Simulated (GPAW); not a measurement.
CdSe (Cadmoselite):

```
CELL_PARAMETERS angstrom
4.30000 0.00000 0.00000
-2.15000 3.72391 0.00000
0.00000 0.00000 7.02000
ATOMIC_POSITIONS crystal
Cd 0.66667 0.33333 0.50000
Cd 0.33333 0.66667 0.00000
Se 0.66667 0.33333 0.88500
Se 0.33333 0.66667 0.38500
```

* Program: GPAW 26.7.0
* Task: relaxation of cell and atoms
* Functional: PBEsol
* Dispersion: D4
* Potentials or basis: PAW data sets generated in the run's folder for this functional
* Cutoff: 600 eV
* Basis: pw
* k mesh: 5 × 5 × 3
* Occupations: fermi-dirac, width 0.05 eV
* Spin: no spin polarisation

At the start: pressure -1.0 GPa; volume 28.10 Å³/atom.

Where does the relaxation end?

Over 9 steps the energy falls by 6.8 meV/atom and the volume is 27.48 Å³/atom (-2.2 %); space group P6_3mc (No. 186, to 0.05 Å).

Step by step:
```tsv
step	energy change (eV)	largest force (eV/Å)	pressure (GPa)	volume (Å³)
1	0.0000	0.2692	-1.04	112.41
2	-0.0062	0.2372	-0.97	112.19
3	-0.0249	0.0863	-0.18	110.39
4	-0.0262	0.0030	-0.34	110.69
5	-0.0264	0.0069	-0.29	110.59
6	-0.0271	0.0044	0.00	110.00
7	-0.0271	0.0048	0.04	109.94
8	-0.0271	0.0105	0.04	109.93
9	-0.0272	0.0151	0.04	109.93
```

Final structure:
```cif
data_structure
_symmetry_space_group_name_H-M 'P 1'
_symmetry_Int_Tables_number 1
_cell_length_a 4.2752
_cell_length_b 4.2752
_cell_length_c 6.9452
_cell_angle_alpha 90.000
_cell_angle_beta 90.000
_cell_angle_gamma 120.000
_cell_volume 109.93
loop_
_atom_site_label
_atom_site_type_symbol
_atom_site_fract_x
_atom_site_fract_y
_atom_site_fract_z
_atom_site_occupancy
Cd1 Cd 0.66667 0.33333 0.50400 1
Cd2 Cd 0.33333 0.66667 0.00400 1
Se1 Se 0.66667 0.33333 0.88100 1
Se2 Se 0.33333 0.66667 0.38100 1
```

Caveat: the real-space grid changes only in steps as the cell moves.

Run time: a run of the PBEsol+D4 cell relaxation behind this (4 atoms in its input) needed 1.9 min on one thread of Intel Xeon 6975P-C (Granite Rapids). The host was shared with other jobs, which can slow a run.
